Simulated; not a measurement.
**Ag: equation of state with LDA**

The system is Ag.

```
Ag
1.0
     2.93000    0.00000    0.00000
    -1.46500    2.53745    0.00000
     0.00000    0.00000    4.79000
Ag
2
Cartesian
  1.4650 0.8458 3.5925
  0.0000 1.6916 1.1975
```

This isn't the form of Ag at room conditions, which is fcc.

```
Program             : unnamed code
Task                : equation of state
Functional          : LDA
Potentials or basis : all-electron LAPW, scalar-relativistic
Basis error allowed : 0.001 eV/atom
k mesh              : 10 × 10 × 6
Occupations         : fermi-dirac, width 0.05 eV
Spin                : no spin polarisation
```

```
Equilibrium volume                        : 16.08 Å³/atom (rough: see the caveat)
Bulk modulus at fixed shape and positions : 137 GPa (rough)
```

Energy against volume, from the lowest point:
```
volume (Å³/atom)  energy (meV/atom)
          16.738               0.00
          17.094              13.35
          17.450              31.12
          17.806              52.70
          18.162              77.54
          18.518             105.16
          18.875             135.15
```

All runs of the series together: 92 s on 1 thread of Intel(R) Xeon(R) Processor @ 2.70GHz, on a shared host.

Caveat: the minimum lies near or beyond the end of the volumes run; the cell was scaled at fixed shape and fractional positions, which overstates the stiffness of a crystal with free parameters, most of all of layers and chains.
